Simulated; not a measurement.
## AlGaAs2 (R3m), a vibration from a frozen displacement

All numbers below come from DFT PBEsol, scalar-relativistic, plane waves, PAW. Cutoff 420 eV, Γ-centred 12×12×12 k-points, Gaussian smearing of 0.05 eV. No spin polarisation. Energies are free energies at this smearing, counted from the undisturbed cell; pressure is positive in compression.

Zero of the scan (relaxed at this level; it needn't be the usual structure):

```yaml
crystal:
  lattice:
    - [2.00427, 1.15717, 6.54431]
    - [-2.00427, 1.15717, 6.54431]
    - [0.00000, -2.31433, 6.54431]
  atoms:
    - { symbol: Al, position: [0.99977, 0.99977, 0.99977] }
    - { symbol: Ga, position: [0.50013, 0.50013, 0.50013] }
    - { symbol: As, position: [0.12500, 0.12500, 0.12500] }
    - { symbol: As, position: [0.62509, 0.62509, 0.62509] }
```

Atom 2 (Ga) is moved by x along the Cartesian unit vector (0.000, 0.000, 1.000); the cell and all other atoms stay fixed. The cell's volume is 91.07 Å³; the moved atoms weigh 69.723 u together and the others 176.825 u.

| x (Å) | ΔE (meV/cell) | total force on the moved atoms along the move (eV/Å) | pressure (GPa) |
| --- | --- | --- | --- |
| -0.2000 | 172.87 | 1.5484 | 0.4313 |
| -0.1333 | 82.31 | 1.1492 | 0.1967 |
| -0.0667 | 22.13 | 0.6385 | 0.0387 |
| 0.0000 | 0.00 | 0.0031 | -0.0165 |
| 0.0333 | 5.93 | -0.3655 | 0.0042 |
| 0.0667 | 24.83 | -0.7727 | 0.0632 |
| 0.1000 | 57.88 | -1.2190 | 0.1647 |
| 0.1333 | 106.50 | -1.7090 | 0.3140 |
| 0.1667 | 172.45 | -2.2483 | 0.5174 |
| 0.2000 | 256.99 | -2.8383 | 0.7796 |

Question: What frequency belongs to this motion?

Answer: The force constant is k = −dF/dx = 10.555 eV/Å², from the parabola through x = -0.0667, 0 and 0.0333. In every cell the moved atoms swing against the rest, so the mass is μ = m₁m₂/(m₁ + m₂) = 50.006 u, and ν̃ = 521.5 cm⁻¹ × √(|k|/μ) = 240 cm⁻¹. Steps this long are already anharmonic: the energies of the same points give k = 10.198 eV/Å², so the harmonic k is uncertain by that gap or more. The pattern needn't be a normal mode: ν̃² is then a weighted mean of the squared nonzero frequencies at the zone centre of this cell, taken without macroscopic field, so it lies between the lowest and the highest of them.

Question: How far does the harmonic law reach?

Answer: At x = -0.200 Å, kx²/2 = 211.11 meV against the computed 172.87 meV (-18.1 %): the well softens in this direction at large amplitude.

Cost: 10 runs of about 2.6 core-minutes in all, on AMD EPYC 9R45 (Zen 5) (shared hosts).

The well is single and lopsided: moving Ga by 0.2000 Å costs 256.99 meV one way but only 172.87 meV the other. The geometry explains this. Positive x drives Ga straight into its axial As neighbour, where overlap repulsion rises steeply. Negative x stretches that bond and pushes Ga towards the plane of its other three As neighbours, largely by bending bonds, which costs less in a tetrahedral covalent network. The harmonic energy lies close to the mean of the two sides, so the anharmonicity is mainly cubic, and the softening at negative x is no sign of an instability.

The pressure rises for large displacements of either sign, which suggests that the restoring force weakens as the cell expands, the usual behaviour of bond-stretching optical modes. The 240 cm⁻¹ lies somewhat below the transverse optical mode of GaAs. This is plausible, since an axial displacement of Ga alone can mix the GaAs-like optical vibration with lower, zone-folded longitudinal modes of the same symmetry.
